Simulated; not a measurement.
A plane-wave DFT run (scalar-relativistic PAW potentials unless the input names others): input and command.

```yaml
crystal:
  lattice:
    - [-3.1542061832, 0.0, 0.0]
    - [-1.5771030916, -2.7316226834, 0.0]
    - [0.0, 0.0, 16.6399091344]
  atoms:
    - { symbol: W, position: [0.3333333333, 0.3333333333, 0.1823914577] }
    - { symbol: W, position: [0.6666666667, 0.6666666667, 0.5471743732] }
    - { symbol: S, position: [0.3333333333, 0.3333333333, 0.4525405075] }
    - { symbol: S, position: [0.6666666667, 0.6666666667, 0.087757592] }
    - { symbol: S, position: [0.3333333333, 0.3333333333, 0.6418082389] }
    - { symbol: S, position: [0.6666666667, 0.6666666667, 0.2770253234] }
basis:
  ecutwfc: 420
kpoints:
  mp_grid: { grid: [10, 10, 3] }
hamiltonian:
  xc: lda+u
  dispersion: d3bj
scf:
  occupations: { method: gaussian, width: 0.05 }
  max_iter: 80
output:
  forces: true
  eigenvalues: true
  stress: true
```

```bash
dft run input.yaml --threads 2 --pin off --max-ram 5120MiB --backend cpu --events-out ev --progress --plain --runs-dir out
```

**Question.** Will this input run?

**Answer.** The program refuses it, because of an unknown functional (hamiltonian.xc: "pbe" → "lda+u"). With the sound run's settings it is accepted.

Abridged log:
```
Error: YAML parse error: error: line 18 column 7: hamiltonian.xc: unknown variant `lda+u`, expected one of `lda`, `lda-pw`, `pw92`, `pbe`, `pbesol`, `rpbe`, `revpbe`, `blyp`, `pbe0`, `revpbe0`, `b3lyp`, `b3lyp5`, `hse06`, `wpbeh`, `hiss`, `lc_wpbe`, `cam_b3lyp`, `hf`, `r2scan`, `r2scanh`, `r2scan0`, `r2scan50`
  --> <input>:18:7
   |
16 |   mp_grid: { grid: [10, 10, 3] }
17 | hamiltonian:
18 |   xc: lda+u
   |       ^ hamiltonian.xc: unknown variant `lda+u`, expected one of `lda`, `lda-pw`, `pw92`, `pbe`, `pbesol`, `rpbe`, `revpbe`, `blyp`, `pbe0`, `revpbe0`, `b3lyp`, `b3lyp5`, `hse06`, `wpbeh`, `hiss`, `lc_wpbe`, `cam_b3lyp`, `hf`, `r2scan`, `r2scanh`, `r2scan0`, `r2scan50`
19 |   dispersion: d3bj
20 | scf:
   |
```